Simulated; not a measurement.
Write the native input for the program that does the following.

- Task: single point
- Functional: PBEsol
- Potentials or basis: built-in PAW
- Cutoff: 420 eV (not typed: the program's choice for these potentials)
- k mesh: 8 × 8 × 8
- Occupations: fermi-dirac, width 0.05 eV
- Spin: no spin polarisation

The system is MnAu.

```
Au Mn
1.0
     3.20776    0.00000    0.00000
     0.00000    3.20776    0.00000
     0.00000    0.00000    3.20776
Au Mn
1 1
Direct
  0.00000 0.00000 0.00000
  0.50000 0.50000 0.50000
```

The cell comes from a database or a generator and needn't be the stable form of this composition.

These files were run (other wordings do the same):

input.yaml

```yaml
crystal:
  lattice:
    - [3.20775807, 0.0, 0.0]
    - [0.0, 3.20775807, 0.0]
    - [0.0, 0.0, 3.20775807]
  atoms:
    - { symbol: Au, position: [0.0, 0.0, 0.0] }
    - { symbol: Mn, position: [0.5, 0.5, 0.5] }
hamiltonian:
  xc: pbesol
  pseudopotentials: { kind: paw }
kpoints:
  mp_grid: { grid: [8, 8, 8] }
scf:
  occupations: { method: fermi_dirac, width: 0.05 }
output:
  forces: true
  stress: true
  eigenvalues: true
```

Potentials or basis: built-in PAW.

Command:

```bash
$ dft run input.yaml --threads 2 --pin off --max-ram 5632MiB --backend cpu --events-out ev --progress --plain --runs-dir out
```

Results of the run:

```json
{
 "Pressure": "-24.5 GPa",
 "Band gap on the k mesh": "none (metal or under the smearing width)"
}
```

Caveat: the PAW data sets come from PBE, with cores solved anew for the run's functional, which leaves a small shift of forces and pressure.

It took 1.2 s on 2 threads of Arm Neoverse V1 (shared host), peak memory 0.3 GiB.
